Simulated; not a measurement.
Input for the program (plane-wave DFT, PAW):

```yaml
crystal:
  lattice:
    - [1.4624173704, -3.9183625959, 0.0]
    - [1.4624173704, 3.9183625959, 0.0]
    - [0.0, 0.0, 2.914168791]
  atoms:
    - { symbol: Cr, position: [0.8547344154, 0.1452655846, 0.25] }
    - { symbol: Cr, position: [0.1452655846, 0.8547344154, 0.75] }
    - { symbol: B, position: [0.5645764167, 0.4354235833, 0.25] }
    - { symbol: B, position: [0.4354235833, 0.5645764167, 0.75] }
basis:
  ecutwfc: 420
kpoints:
  mp_grid: { grid: [16, 16, 14] }
  band_path:
    path:
      - [[0.0, 0.0, 0.0], [-0.5, 0.5, 0.0], [-0.28482358, 0.71517642, 0.0]]
      - [[0.28482358, 0.28482358, 0.0], [0.0, 0.0, 0.0], [0.0, 0.0, 0.5], [0.28482358, 0.28482358, 0.5]]
      - [[-0.28482358, 0.71517642, 0.5], [-0.5, 0.5, 0.5], [-0.5, 0.5, 0.0]]
      - [[0.0, 0.0, 0.0], [0.0, 0.5, 0.0], [0.0, 0.5, 0.5], [0.0, 0.0, 0.5], [-0.5, 0.5, 0.5]]
    npoints: 14
hamiltonian:
  xc: lda
scf:
  occupations: { method: gaussian, width: 0.1 }
  n_extra_bands: 10
output:
  forces: true
  stress: true
  eigenvalues: true
  populations: true
  dos: { projected: true, de: 0.02, nscf_kmesh: { grid: [24, 24, 21] } }
  bader: true
  write_density: true
  write_potential: true
  elf: true
  volumetric_format: npy
```

Run as
```bash
dft run input.yaml --threads 1 --pin off --max-ram 2560MiB --backend cpu --events-out ev --progress --plain --runs-dir out
```

These are results of DFT LDA, scalar-relativistic, plane waves, PAW, not measurements.

From the run's log, abridged (final results; tables in files aren't shown):

```
SCF 1 converged in 6 iterations: F = -6947.921632 eV  dr2 = 8.58e-8
SCF converged after 6 iterations
Free energy (F): -6947.921632 eV
Harris-Foulkes:  -6947.921632 eV  (|F-HF|=6.13e-8)
Internal energy: -6947.908044 eV  (E = F + TS)
E sigma→0 (E₀):  -6947.914838 eV
Entropy (-TS):   -0.013588 eV (-3.397 meV/atom)
Fermi energy:    17.896557 eV
--- Per-component energies (eV) ---
  E_band       = -271.990313
  E_kinetic    = 790.847667
  E_local      = -2643.509860  (includes V_loc(G=0)·N_el)
  E_nonlocal   = 188.954100
  E_hartree    = 1157.311005
  E_xc         = -345.494646
  E_vxc        = -437.341555  (∫ρ·V_xc dr)
  E_paw        = -2426.468762  (= ΣΔE_a)
  E_vpaw       = -485.567223  (= ΣTr[D̂ρ^β])
  E_aug_tail   = 0.000656  (compensation charges beyond the density's cutoff)
  E_ewald      = -3670.370123
  E_core_change = 0.821918  (= ΣΔE_core)
  E_smearing   = -0.013588  (= −TS)
--- Forces (eV/Å), atoms counted from 1 ---
  atom   1  Cr     0.00000000    -0.08238714     0.00000000
  atom   2  Cr     0.00000000     0.08238714     0.00000000
  atom   3  B      0.00000000     0.02102202     0.00000000
  atom   4  B      0.00000000    -0.02102202     0.00000000
--- Stress (GPa, compression-positive) ---
      -15.533496       0.000000       0.000000
        0.000000     -15.186101       0.000000
        0.000000       0.000000     -14.870497
  P = ⅓ Tr σ = -15.1967 GPa (-151.967 kbar)
--- Band table (eV; the first three rows and the last of 584) ---
  k-point 0: bands = ["-53.4475", "-53.3264", "-25.3223", "-25.1405", "-25.1357", "-25.0098", "-24.9121", "-24.8906", "4.7286", "10.7784", "13.9555", "14.2227", "14.5921", "14.6331", "16.0636", "17.1194", "17.6313", "17.7607", "18.2908", "18.5271", "19.0332", "21.7988", "22.8095", "23.6805", "26.6537", "26.8297", "28.3872"]
  k-point 1: bands = ["-53.4453", "-53.3273", "-25.3167", "-25.1457", "-25.1334", "-25.0106", "-24.9220", "-24.8946", "4.8059", "10.8449", "13.7601", "14.0031", "14.5509", "14.9165", "16.0001", "16.9699", "17.7024", "17.7698", "18.3034", "18.5206", "19.0740", "21.7914", "22.8313", "23.8965", "26.5862", "26.8615", "28.4883"]
  k-point 2: bands = ["-53.4390", "-53.3299", "-25.3003", "-25.1598", "-25.1265", "-25.0131", "-24.9501", "-24.9067", "5.0353", "11.0326", "12.9907", "14.1381", "14.4479", "15.1889", "15.8157", "16.5800", "17.8226", "17.8927", "18.3494", "18.5104", "19.1867", "21.7381", "22.9012", "24.4498", "26.1203", "27.3847", "28.6286"]
  k-point 583: bands = ["-53.3737", "-53.3737", "-25.3526", "-25.3526", "-25.0575", "-25.0575", "-24.9139", "-24.9139", "8.4521", "8.4521", "12.7996", "12.7996", "15.3731", "15.3731", "15.8575", "15.8575", "17.2514", "17.2514", "18.2552", "18.2552", "19.2247", "19.2247", "24.7691", "24.7691", "28.3040", "28.3040", "30.2918"]
--- Löwdin populations: 4 sites ---
  site symbol q [e]
     0     Cr     13.4839
     1     Cr     13.4839
     2      B      3.4619
     3      B      3.4619
  spilling = 0.003189 (of n_electrons = 34.000000)
--- Bader charges: 4 sites ---
  site symbol charge [e]  shift [e]
     0     Cr      0.6892     0.0015
     1     Cr      0.6892     0.0015
     2      B     -0.6892     0.0015
     3      B     -0.6892     0.0015
  estimated error of the sums over rays = 6.8e-4 e
```

The calculation finished and met its thresholds.

The run took 2.1 min on 1 thread of Arm Neoverse V1 (shared host), peak memory 1.1 GiB.

Spin polarisation was left out, and a magnetic state may lie lower.